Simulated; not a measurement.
# BP: from a migration barrier to a jump rate

These are results of DFT PBEsol, scalar-relativistic, plane waves, PAW, not measurements. Settings: plane waves to 420 eV, k-mesh 4×4×4 (Γ-centred), Gaussian smearing 0.05 eV. No spin polarisation.

In a supercell of 16 sites an atom of B jumps into a neighbouring B vacancy, a = 3.18 Å from site to site in the perfect crystal, with a cell charge of -3 (uniform background, no finite-size correction; the gap has closed on this mesh at the top of the path, so the charge state is nominal there). A nudged elastic band with 7 inner images puts the highest image 2.308 eV above the start and 2.308 eV above the end. Take it as the barrier; the order of the saddle wasn't checked, and the cell is small.

**Question.** With an assumed attempt frequency of 10¹³ s⁻¹, how often does the jump happen, and how fast does the vacancy diffuse?

**Answer.** Transition-state theory gives Γ = ν exp(−E/k_BT), and one such jump direction contributes Γa²/6 to the vacancy's diffusion coefficient averaged over directions:

```csv
T (K),E/k_BT,Γ (1/s),Γa²/6 (cm²/s)
300,89.3,1.7 × 10^-26,2.8 × 10^-42
600,44.6,4.1 × 10^-7,6.9 × 10^-23
1000,26.8,2.3 × 10^1,3.9 × 10^-15
1500,17.9,1.8 × 10^5,3.0 × 10^-11
```

The rate reaches one jump a second at T = E/(k_B ln 10¹³) = 895 K. The number of equivalent jumps multiplies D if they link up through the crystal; a hop between two sites alone gives no long-range diffusion, which then waits on a higher barrier. In either case the atoms' own diffusion carries the vacancy concentration and a correlation factor besides. Rows above the melting point are formal, and so are rows where E/k_BT falls under about 3, since the theory needs rare jumps.

**Question.** How much does an error of 0.1 eV in the barrier matter?

**Answer.** It multiplies the rate by exp(0.1 eV/k_BT): 48 at 300 K and 3.2 at 1000 K, more than the usual doubt about ν at low temperature.

Cost: 1 run of about 25 core-minutes, on Arm Neoverse V2 (shared hosts).